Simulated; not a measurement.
The system is YB2Pd2C.

```xyz
6
Lattice="-1.8952 1.8952 5.3796 1.8952 -1.8952 5.3796 1.8952 1.8952 -5.3796" Properties=species:S:1:pos:R:3 pbc="T T T"
Pd    1.8952    0.0000    2.6898
Pd    0.0000    1.8952    2.6898
Y     0.0000    0.0000    5.3796
C     0.0000    0.0000    0.0000
B     0.0000    0.0000    9.2834
B     0.0000    0.0000    1.4758
```

The cell comes from a database or a generator and needn't be the stable form of this composition.

| Property | Result |
| --- | --- |
| Program | unnamed code |
| Task | single point |
| Functional | PBE |
| Potentials or basis | built-in PAW |
| Cutoff | 420 eV (not typed: the program's choice for these potentials) |
| k mesh | 10 × 10 × 10 |
| Occupations | fermi-dirac, width 0.05 eV |
| Spin | no spin polarisation |

On this cell: pressure -1.0 GPa; largest force 0.035 eV/Å; band gap on the k mesh none (metal or under the smearing width).

The same run follows on a disturbed copy (atoms moved at random, drawn with an rms of 0.05 Å):

```
CELL_PARAMETERS angstrom
-1.89517 1.89517 5.37960
1.89517 -1.89517 5.37960
1.89517 1.89517 -5.37960
ATOMIC_POSITIONS crystal
Pd 0.26566 0.75172 0.51726
Pd 0.74698 0.24492 0.48892
Y 0.49530 0.49510 0.97930
C 0.98474 0.99658 0.99057
B 0.84416 0.86965 0.99052
B 0.13974 0.12432 0.99527
```

What does the disturbed cell give?

The energy (extrapolated to zero smearing) moves by +21.5 meV/atom; pressure 0.1 GPa; largest force 1.833 eV/Å; band gap on the k mesh none (metal or under the smearing width).

Forces on the atoms (eV/Å):
```
Pd  -0.454 -1.309 -0.275
Pd   0.516  0.824 -0.227
Y    0.131  0.070 -0.252
C   -0.174  0.140  1.820
B   -0.244  0.501 -0.725
B    0.225 -0.226 -0.341
```

Stress tensor (GPa, compression positive):
```
-0.35  0.32 -0.84
 0.32 -0.28  1.40
-0.84  1.40  1.07
```

Of two timed runs behind this (PBE single point; inputs of 6 atoms), the shorter took 9.9 s of wall time and the longer 54 s, on 2 threads of Arm Neoverse V1. Launch command: `dft run input.yaml --threads 2 --pin off --max-ram 5120MiB --backend cpu --events-out ev --progress --plain --runs-dir out`. The hosts were shared, so the times are rough. The program was a development build.
